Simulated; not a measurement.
FeO2:

```
CELL_PARAMETERS angstrom
1.49585 0.86363 4.92114
-1.49585 0.86363 4.92114
0.00000 -1.72726 4.92114
ATOMIC_POSITIONS crystal
Fe 0.50000 0.50000 0.50000
O 0.23208 0.23208 0.23208
O 0.76792 0.76792 0.76792
```

The cell comes from a database or a generator and needn't be the stable form of this composition.

| Property | Result |
| --- | --- |
| Program | unnamed code |
| Task | relaxation of cell and atoms |
| Functional | PBEsol |
| Dispersion | D4 |
| Potentials or basis | built-in PAW |
| Cutoff | 420 eV (not typed: the program's choice for these potentials) |
| k mesh | 10 × 10 × 10 |
| Occupations | fermi-dirac, width 0.05 eV |
| Spin | collinear spin, ferromagnetic start |
| Starting moments | [3.0, 0.0, 0.0] μB |

At the start: volume 12.71 Å³/atom.

**Question.** How do energy, volume and symmetry change on relaxing?

**Answer.** It ends after 17 steps and the volume is 9.94 Å³/atom (-21.8 %); space group R-3m (No. 166, to 0.05 Å); moment 2.00 μB per cell.

Step by step:
```csv
step,energy change (eV),largest force (eV/Å),volume (Å³)
1,0.0000,1.6385,38.14
2,-0.5209,0.9459,33.64
3,-0.6524,0.3538,28.89
4,-0.6693,0.0655,31.10
5,-0.6717,0.0045,30.82
6,-0.6720,0.0000,30.76
7,-0.6576,0.0027,30.76
8,-0.6645,0.0056,29.88
9,-0.6640,0.0080,30.01
10,-0.6637,0.0017,30.06
11,-0.6599,0.0012,30.06
12,-0.6612,0.0004,29.89
13,-0.6602,0.0004,29.89
14,-0.6606,0.0031,29.83
15,-0.6603,0.0030,29.83
16,-0.6604,0.0003,29.82
17,-0.6603,0.0003,29.82
```

Final structure:
```cif
data_structure
_symmetry_space_group_name_H-M 'P 1'
_symmetry_Int_Tables_number 1
_cell_length_a 4.8187
_cell_length_b 4.8187
_cell_length_c 4.8187
_cell_angle_alpha 33.171
_cell_angle_beta 33.171
_cell_angle_gamma 33.171
_cell_volume 29.82
loop_
_atom_site_label
_atom_site_type_symbol
_atom_site_fract_x
_atom_site_fract_y
_atom_site_fract_z
_atom_site_occupancy
Fe1 Fe 0.50000 0.50000 0.50000 1
O1 O 0.23846 0.23846 0.23846 1
O2 O 0.76154 0.76154 0.76154 1
```

Caveat: the volume moved by over 15 %; the plane-wave basis is chosen anew once the cell has moved, so the energies of steps on either side of that aren't comparable; the pressure holds a Pulay correction of +1.0 GPa for the finite cutoff; a cell with one magnetic atom can't hold antiferromagnetic order, which such compounds often take; pairwise dispersion overbinds metals, which lowers pressure and volume; the PAW data sets come from PBE, with cores solved anew for the run's functional, which leaves a small shift of forces and pressure.

Run time: the PBEsol+D4 cell relaxation behind this (3 atoms in its input) took 3.4 min (wall time) on 2 threads of Intel Xeon at 2.5 GHz (Skylake/Cascade Lake), with a peak memory of 0.46 GiB. The command was `dft run input.yaml --threads 2 --pin off --max-ram 5632MiB --backend cpu --events-out ev --progress --plain --runs-dir out`. The host was shared, so the time is rough. The program was a development build.
